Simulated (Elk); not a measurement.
# Bands of FeS

```xyz
4
Lattice="3.4300 0.0000 0.0000 -1.7150 2.9705 0.0000 0.0000 0.0000 5.7900" Properties=species:S:1:pos:R:3 pbc="T T T"
Fe    0.0000    0.0000    0.0000
Fe    0.0000    0.0000    2.8950
S     0.0000    1.9803    1.4475
S     1.7150    0.9902    4.3425
```

Atoms are numbered in the order listed.

The geometry is COD entry 1011180, unchecked; take it as a test cell. It is an old determination, and later ones may differ.

Runs of this kind can end on a higher state of the open shell or of the magnetic order, so this needn't be the ground state of the method.

Theory: Elk 11.2.3 with local patches, DFT, PBE, all-electron APW+lo, Dirac cores, scalar-relativistic bands.

Settings: a Γ-centred 11×11×6 k mesh, Fermi–Dirac smearing of 0.0816 eV, R·Kmax = 8 on the mean sphere radius, lmax = 10, spin-polarised from start moments Fe1 up, Fe2 up, ending with a cell moment of 5.58 μB; Elk's stock basis has no local orbital for empty d or f shells, so empty levels can lie too high; no run of a second program bears this one out, and levels, gaps and moments can depend on Elk's basis and start.

Points in fractions of the reciprocal vectors of this cell: Γ (0, 0, 0), M (0.5, 0, 0), K (0.333, 0.333, 0), A (0, 0, 0.5), L (0.5, 0, 0.5), H (0.333, 0.333, 0.5). The path joins them by straight lines in the order Γ–M–K–Γ–A–L–H–A–L; legs that retrace an earlier one aren't tabulated. Energies are in eV from the Fermi level.

Question: Is there a gap?

Answer: none: bands cross the Fermi level, a metal.

Question: List the levels between -14 and 8 eV at the symmetry points.

Answer: 
Γ spin-up: -13.78, -7.79, -4.95 (×2), -3.83, -3.04 (×2), -2.87 (×2), -2.10 (×2), -1.87, -1.61 (×2), -1.48, 1.07 (×2), 3.48, 3.92, 7.20 (×2)
Γ spin-down: -13.66, -7.43, -3.80 (×2), -1.74, -1.60, -1.47 (×2), -0.88 (×2), -0.61 (×2), 0.21 (×2), 1.34, 2.84 (×2), 3.97, 4.06, 7.49 (×2)
M spin-up: -13.63, -13.54, -7.52, -5.79, -5.50, -5.02, -4.94, -3.76, -3.47, -2.58, -2.55, -2.26, -2.17, -2.02, -1.96, -1.24, 0.07, 1.11, 4.20, 4.35, 5.03, 6.32, 7.75
M spin-down: -13.50, -13.35, -7.15, -5.65, -4.77, -4.63, -4.00, -3.31, -1.82, -0.52, 0.01, 0.21, 0.38, 0.40, 0.84, 1.20, 2.23, 2.76, 4.41, 5.27, 5.94, 6.75
K spin-up: -13.41 (×2), -7.00, -6.07 (×2), -5.14 (×2), -4.68, -2.74, -2.41 (×2), -2.32 (×2), -2.07, -1.10 (×2), -0.60 (×2), 2.47, 7.94 (×3)
K spin-down: -13.25 (×2), -6.61, -5.62 (×2), -4.52 (×2), -4.51, -0.28, -0.18 (×2), 0.02 (×2), 0.62, 1.20 (×2), 1.45 (×2), 3.43
A spin-up: -5.59 (×2), -4.28 (×4), -2.56 (×4), -2.29 (×2), 0.10 (×4), 5.10 (×2), 8.00
A spin-down: -5.12 (×2), -3.07 (×4), -0.47 (×4), -0.09 (×2), 1.66 (×4), 5.58 (×2)
L spin-up: -13.57 (×2), -7.17 (×2), -4.84 (×2), -4.51 (×2), -2.99 (×2), -2.21 (×2), -2.05 (×2), -0.66 (×2), -0.15 (×2), 3.02 (×2), 6.21 (×2)
L spin-down: -13.41 (×2), -6.90 (×2), -4.07 (×2), -3.70 (×2), -1.02 (×2), 0.31 (×2), 0.55 (×2), 1.10 (×2), 1.95 (×2), 3.48 (×2), 6.95 (×2)
H spin-up: -13.40 (×2), -6.30 (×2), -6.05 (×2), -4.95 (×2), -2.58 (×2), -2.42 (×2), -2.06 (×2), -1.70 (×2), 0.76 (×2), 4.79 (×2), 5.47 (×2)
H spin-down: -13.24 (×2), -6.02 (×2), -5.73 (×2), -3.99 (×2), -0.56 (×2), 0.18 (×2), 0.54 (×2), 0.65 (×2), 2.57 (×2), 5.30 (×2), 6.14 (×2)

Timing: the Elk run behind this (4 atoms in its input) took 10 min of wall time on one thread of Arm Neoverse V2. Command: `OMP_NUM_THREADS=1 elk`. The host was shared, so the time is rough.
